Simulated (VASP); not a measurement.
# Mg2Ge (Fm-3m) in VASP: notebook

Runs on Mg2Ge. Level: LDA. Tasks: vibrations by perturbation theory.

Program: VASP 6.6.1. These are calculated values, not measurements. Logs are shortened: lines on timing, memory, paths and dates and some standing lists are left out, and cuts for length are marked.

## (1) The cell of the first run

The structure is cubic, space group Fm-3m (No. 225). Conventional cell: a = 6.287 Å, b = 6.287 Å, c = 6.287 Å, α = 90.00°, β = 90.00°, γ = 90.00°. Mg (site symmetry -43m) has 4 Ge at 2.72 Å and 6 Mg at 3.14 Å within 3.6 Å. Within 3.6 Å of Ge (site symmetry m-3m) lie 8 Mg at 2.72 Å.

## (2) Vibrations by perturbation theory, LDA

The input, INCAR:

```
SYSTEM = Mg2Ge
ALGO = Normal
EDIFF = 1E-8
ENCUT = 600
GGA_COMPAT = .False.
IBRION = 8
ISIF = 2
ISMEAR = -1
KPAR = 4
LASPH = .True.
LCHARG = .False.
LREAL = .False.
LWAVE = .False.
NELM = 120
NSW = 1
PREC = Accurate
SIGMA = 0.03
```

The input, KPOINTS:

```
k-points
0
Gamma
  30 30 30
  0 0 0
```

The input, POSCAR:

```
Mg2Ge
1.0
    0.0000000000      3.1432951139      3.1432951139
    3.1432951139      0.0000000000      3.1432951139
    3.1432951139      3.1432951139      0.0000000000
Mg Ge
2 1
Direct
    0.2500000000      0.2500000000      0.2500000000
    0.7500000000      0.7500000000      0.7500000000
    0.0000000000      0.0000000000      0.0000000000
```

Potentials or basis: VASP PAW LDA potentials, release 64 (Mg, Ge_d).

The run is started by

```console
cat potpaw_LDA.64/Mg/POTCAR potpaw_LDA.64/Ge_d/POTCAR > POTCAR
mpirun -np 4 vasp_std > vasp.out
```

OUTCAR:

```text
SYSTEM = Mg2Ge
   EDIFF = 1E-8
   ENCUT = 600
   IBRION = 8
   ISIF = 2
   ISMEAR = -1
   LASPH = .True.
   LREAL = .False.
   NELM = 120
   NSW = 1
   PREC = Accurate

 ion  position               nearest neighbor table
   1  0.250  0.250  0.250-   3 2.72   3 2.72   3 2.72   3 2.72   2 3.14   2 3.14   2 3.14   2 3.14
                             2 3.14   2 3.14
   2  0.750  0.750  0.750-   3 2.72   3 2.72   3 2.72   3 2.72   1 3.14   1 3.14   1 3.14   1 3.14
                             1 3.14   1 3.14
   3  0.000  0.000  0.000-   1 2.72   2 2.72   2 2.72   2 2.72   2 2.72   1 2.72   1 2.72   1 2.72

  LATTYP: Found a face centered cubic cell.
 ALAT       =     6.2865902278

  Lattice vectors:

 A1 = (   0.0000000000,   3.1432951139,   3.1432951139)
 A2 = (   3.1432951139,   0.0000000000,   3.1432951139)
 A3 = (   3.1432951139,   3.1432951139,   0.0000000000)

Analysis of symmetry for initial positions (statically):
=====================================================================
 Subroutine PRICEL returns:
 Original cell was already a primitive cell.

 Routine SETGRP: Setting up the symmetry group for a
 face centered cubic supercell.

 Subroutine GETGRP returns: Found 48 space group operations
 (whereof 48 operations were pure point group operations)
 out of a pool of 48 trial point group operations.

The static configuration has the point symmetry O_h .

Analysis of symmetry for dynamics (positions and initial velocities):
=====================================================================
 Subroutine PRICEL returns:
 Original cell was already a primitive cell.

 Routine SETGRP: Setting up the symmetry group for a
 face centered cubic supercell.

 Subroutine GETGRP returns: Found 48 space group operations
 (whereof 48 operations were pure point group operations)
 out of a pool of 48 trial point group operations.

[... 556 lines left out ...]
  energy-cutoff  :      600.00
  volume of cell :       62.11
      direct lattice vectors                 reciprocal lattice vectors
     0.000000000  3.143295114  3.143295114    -0.159068742  0.159068742  0.159068742
     3.143295114  0.000000000  3.143295114     0.159068742 -0.159068742  0.159068742
     3.143295114  3.143295114  0.000000000     0.159068742  0.159068742 -0.159068742

 POSITION                                       TOTAL-FORCE (eV/Angst)
 -----------------------------------------------------------------------------------
      1.57165      1.57165      1.57165         0.000000      0.000000      0.000000
      4.71494      4.71494      4.71494        -0.000000     -0.000000     -0.000000
      0.00000      0.00000      0.00000         0.000000      0.000000      0.000000
 -----------------------------------------------------------------------------------
    total drift:                               -0.000000      0.000000      0.000000

  FREE ENERGIE OF THE ION-ELECTRON SYSTEM (eV)
  ---------------------------------------------------
  free  energy   TOTEN  =        -9.8947854696 eV

  energy  without entropy=       -9.8946944735  energy(sigma->0) =       -9.89473997

[... ionic steps 2 to 9 ...]

--------------------------------------- Ionic step       10  -------------------------------------------

 Free energy of the ion-electron system (eV)
  ---------------------------------------------------
  ---------------------------------------------------
  free energy    TOTEN  =        -0.20077909 eV

  energy without entropy =       -0.20077909

------------------------ aborting loop because EDIFF is reached ----------------------------------------

 INTERNAL STRAIN TENSOR  FOR ION    3  DIRECTION 1   (eV/Angst):
 -----------------------------------------------------------------------------
    -0.01659 -0.00000  0.00000
    -0.00000  0.01029 -0.00000
     0.00000 -0.00000  0.01029

 INTERNAL STRAIN TENSOR FOR ION    3 for displacements in x,y,z  (eV/Angst):
          X           Y           Z          XY          YZ          ZX
  --------------------------------------------------------------------------------
  x     0.00000     0.00000     0.00000     0.00000     0.00000     0.00000
  y     0.00000     0.00000     0.00000     0.00000     0.00000     0.00000
  z     0.00000     0.00000     0.00000     0.00000     0.00000     0.00000

 SECOND DERIVATIVES (NOT SYMMETRIZED)
 ------------------------------------
               1X          1Y          1Z          2X          2Y          2Z          3X          3Y          3Z
  1X    -4.353673    0.000000    0.000000    1.713719    0.000000    0.000000    2.639954    0.000000    0.000000
  1Y     0.000000   -4.353673    0.000000    0.000000    1.713719    0.000000    0.000000    2.639954    0.000000
  1Z     0.000000    0.000000   -4.353673    0.000000    0.000000    1.713719    0.000000    0.000000    2.639954
  2X     1.713719    0.000000    0.000000   -4.353673    0.000000    0.000000    2.639954    0.000000    0.000000
  2Y     0.000000    1.713719    0.000000    0.000000   -4.353673    0.000000    0.000000    2.639954    0.000000
  2Z     0.000000    0.000000    1.713719    0.000000    0.000000   -4.353673    0.000000    0.000000    2.639954
  3X     2.620606    0.000000    0.000000    2.620606    0.000000    0.000000   -5.241211    0.000000    0.000000
  3Y     0.000000    2.620606    0.000000    0.000000    2.620606    0.000000    0.000000   -5.241211    0.000000
  3Z     0.000000    0.000000    2.620606    0.000000    0.000000    2.620606    0.000000    0.000000   -5.241211

 Eigenvectors and eigenvalues of the dynamical matrix
 ----------------------------------------------------

   1 f  =    7.810951 THz    49.077652 2PiTHz  260.545277 cm-1    32.303483 meV
             X         Y         Z           dx          dy          dz
      1.571648  1.571648  1.571648     0.683938   -0.179524   -0.000000
      4.714943  4.714943  4.714943    -0.683938    0.179524    0.000000
      0.000000  0.000000  0.000000     0.000000   -0.000000    0.000000
[... 43 lines left out ...]
   9 f/i=    0.011974 THz     0.075234 2PiTHz    0.399404 cm-1     0.049520 meV
             X         Y         Z           dx          dy          dz
      1.571648  1.571648  1.571648     0.000000   -0.446789   -0.000000
      4.714943  4.714943  4.714943     0.000000   -0.446789   -0.000000
      0.000000  0.000000  0.000000     0.000000   -0.775086    0.000000

--------------------------------------------------------------------------------------------------------

 ELASTIC MODULI CONTR FROM IONIC RELAXATION (kBar)
 Direction    XX          YY          ZZ          XY          YZ          ZX
 --------------------------------------------------------------------------------
 XX          -0.0000      0.0000     -0.0000      0.0000      0.0000      0.0000
 YY           0.0000     -0.0000      0.0000      0.0000      0.0000     -0.0000
 ZZ          -0.0000      0.0000     -0.0000     -0.0000      0.0000      0.0000
 XY           0.0000      0.0000     -0.0000    -16.9939      0.0000     -0.0000
 YZ           0.0000      0.0000      0.0000      0.0000    -16.9939      0.0000
 ZX           0.0000     -0.0000      0.0000     -0.0000      0.0000    -16.9939
 --------------------------------------------------------------------------------
```

OSZICAR:

```text
N       E                     dE             d eps       ncg     rms          rms(c)
DAV:   1     0.827709221264E+02    0.82771E+02   -0.98584E+03 20282   0.252E+03
DAV:   2     0.202066378007E+00   -0.82569E+02   -0.79839E+02 20192   0.457E+02
DAV:   3    -0.101691417896E+02   -0.10371E+02   -0.10212E+02 24352   0.104E+02
DAV:   4    -0.104642108410E+02   -0.29507E+00   -0.29494E+00 22707   0.185E+01
[... 37 lines left out ...]
RMM:   9    -0.200779161577E+00   -0.38745E-06   -0.24561E-09 98878   0.269E-04    0.198E-05
RMM:  10    -0.200779049704E+00    0.11187E-06   -0.19116E-08103482   0.121E-04    0.442E-06
RMM:  11    -0.200779078833E+00   -0.29128E-07   -0.64259E-08104925   0.533E-05    0.227E-06
RMM:  12    -0.200779086691E+00   -0.78583E-08   -0.23077E-08 94198   0.289E-05    0.481E-07
 Linear response finished
```

Run time: 18 min. Hardware: 4 MPI ranks of Intel Xeon 6975P-C (Granite Rapids), shared host; peak memory 7.1 GiB.

Results:

```yaml
Highest_phonon_frequency_at_Γ_LO-TO_splitting_left_out: 261 cm⁻¹
```

Phonon frequencies in cm⁻¹ (negative: imaginary):
```csv
q point,frequencies
"(0.000, 0.000, 0.000)",0 0 0 222 222 222 261 261 261
```

## (3) Vibrations by perturbation theory, LDA

The input, INCAR:

```
ALGO = Normal
EDIFF = 1E-8
ENCUT = 600
GGA = CA
GGA_COMPAT = False
IBRION = 8
ISIF = 2
ISMEAR = -1
KPAR = 4
LASPH = True
LCHARG = False
LREAL = False
LWAVE = False
NELECT = 18.0124
NELM = 120
NSW = 1
PREC = Accurate
SIGMA = 0.03
```

The input, KPOINTS:

```
k-points
0
Gamma
  24 24 24
```

POSCAR is that of step 2.

Potentials or basis: VASP PAW LDA potentials, release 64 (Mg, Ge_d).

The run is started by

```console
cat potpaw_LDA.64/Mg/POTCAR potpaw_LDA.64/Ge_d/POTCAR > POTCAR
mpirun -np 4 vasp_std > vasp.out
```

OUTCAR:

```text
EDIFF = 1E-8
   ENCUT = 600
   GGA = CA
   IBRION = 8
   ISIF = 2
   ISMEAR = -1
   LASPH = True
   LREAL = False
   NELECT = 18.0124
   NELM = 120
   NSW = 1
   PREC = Accurate

 ion  position               nearest neighbor table
   1  0.250  0.250  0.250-   3 2.72   3 2.72   3 2.72   3 2.72   2 3.14   2 3.14   2 3.14   2 3.14
                             2 3.14   2 3.14
   2  0.750  0.750  0.750-   3 2.72   3 2.72   3 2.72   3 2.72   1 3.14   1 3.14   1 3.14   1 3.14
                             1 3.14   1 3.14
   3  0.000  0.000  0.000-   1 2.72   2 2.72   2 2.72   2 2.72   2 2.72   1 2.72   1 2.72   1 2.72

  LATTYP: Found a face centered cubic cell.
 ALAT       =     6.2865902278

  Lattice vectors:

 A1 = (   0.0000000000,   3.1432951139,   3.1432951139)
 A2 = (   3.1432951139,   0.0000000000,   3.1432951139)
 A3 = (   3.1432951139,   3.1432951139,   0.0000000000)

Analysis of symmetry for initial positions (statically):
=====================================================================
 Subroutine PRICEL returns:
 Original cell was already a primitive cell.
[... 623 lines left out ...]
  z     0.00000     0.00000     0.00000     0.00000     0.00000     0.00000

 SECOND DERIVATIVES (NOT SYMMETRIZED)
 ------------------------------------
               1X          1Y          1Z          2X          2Y          2Z          3X          3Y          3Z
  1X    -4.330615    0.000000    0.000000    1.696004    0.000000    0.000000    2.634612    0.000000    0.000000
  1Y     0.000000   -4.330615    0.000000    0.000000    1.696004    0.000000    0.000000    2.634612    0.000000
  1Z     0.000000    0.000000   -4.330615    0.000000    0.000000    1.696004    0.000000    0.000000    2.634612
  2X     1.696004    0.000000    0.000000   -4.330615    0.000000    0.000000    2.634612    0.000000    0.000000
  2Y     0.000000    1.696004    0.000000    0.000000   -4.330615    0.000000    0.000000    2.634612    0.000000
  2Z     0.000000    0.000000    1.696004    0.000000    0.000000   -4.330615    0.000000    0.000000    2.634612
  3X     2.615214    0.000000    0.000000    2.615214    0.000000    0.000000   -5.230427    0.000000    0.000000
  3Y     0.000000    2.615214    0.000000    0.000000    2.615214    0.000000    0.000000   -5.230427    0.000000
  3Z     0.000000    0.000000    2.615214    0.000000    0.000000    2.615214    0.000000    0.000000   -5.230427

 Eigenvectors and eigenvalues of the dynamical matrix
 ----------------------------------------------------

   1 f  =    7.784662 THz    48.912477 2PiTHz  259.668390 cm-1    32.194763 meV
             X         Y         Z           dx          dy          dz
      1.571648  1.571648  1.571648     0.097769   -0.449249   -0.537230
      4.714943  4.714943  4.714943    -0.097769    0.449249    0.537230
      0.000000  0.000000  0.000000     0.000000    0.000000    0.000000
[... 43 lines left out ...]
   9 f/i=    0.012017 THz     0.075503 2PiTHz    0.400835 cm-1     0.049697 meV
             X         Y         Z           dx          dy          dz
      1.571648  1.571648  1.571648    -0.140658   -0.414657    0.088833
      4.714943  4.714943  4.714943    -0.140658   -0.414657    0.088833
      0.000000  0.000000  0.000000    -0.244016   -0.719356    0.154109

--------------------------------------------------------------------------------------------------------

 ELASTIC MODULI CONTR FROM IONIC RELAXATION (kBar)
 Direction    XX          YY          ZZ          XY          YZ          ZX
 --------------------------------------------------------------------------------
 XX          -0.0000     -0.0000     -0.0000      0.0000      0.0000      0.0000
 YY          -0.0000     -0.0000     -0.0000      0.0000     -0.0000     -0.0000
 ZZ          -0.0000     -0.0000     -0.0000      0.0000     -0.0000      0.0000
 XY           0.0000      0.0000      0.0000    -20.2562     -0.0000     -0.0000
 YZ           0.0000     -0.0000     -0.0000      0.0000    -20.2562     -0.0000
 ZX           0.0000     -0.0000      0.0000     -0.0000     -0.0000    -20.2562
 --------------------------------------------------------------------------------
```

OSZICAR:

```text
N       E                     dE             d eps       ncg     rms          rms(c)
DAV:   1     0.838464788282E+02    0.83846E+02   -0.98879E+03 11133   0.252E+03
DAV:   2     0.448800979415E+00   -0.83398E+02   -0.80726E+02 11138   0.465E+02
DAV:   3    -0.101133845177E+02   -0.10562E+02   -0.10400E+02 13356   0.105E+02
DAV:   4    -0.104164593081E+02   -0.30307E+00   -0.30295E+00 12396   0.187E+01
[... 37 lines left out ...]
RMM:   9    -0.200779981144E+00   -0.36894E-06    0.40985E-10 52699   0.264E-04    0.196E-05
RMM:  10    -0.200779870617E+00    0.11053E-06   -0.55008E-09 55209   0.120E-04    0.423E-06
RMM:  11    -0.200779896761E+00   -0.26145E-07   -0.65120E-08 55929   0.531E-05    0.246E-06
RMM:  12    -0.200779906026E+00   -0.92646E-08   -0.25971E-08 50031   0.289E-05    0.487E-07
 Linear response finished
```

Run time: 16 min. Hardware: 4 MPI ranks of Intel Xeon Platinum 8488C (Sapphire Rapids), shared host; peak memory 3.9 GiB.

What came out:

```yaml
Highest_phonon_frequency_at_Γ_LO-TO_splitting_left_out: 260 cm⁻¹
```

Phonon frequencies in cm⁻¹ (negative: imaginary):
| q point | frequencies |
| --- | --- |
| (0.000, 0.000, 0.000) | 0 0 0 222 222 222 260 260 260 |

Caveat: the cell carries a net charge on a neutralising background, which shifts energy and pressure; the cell is charged against a uniform background, so pressure and absolute levels hang on convention.
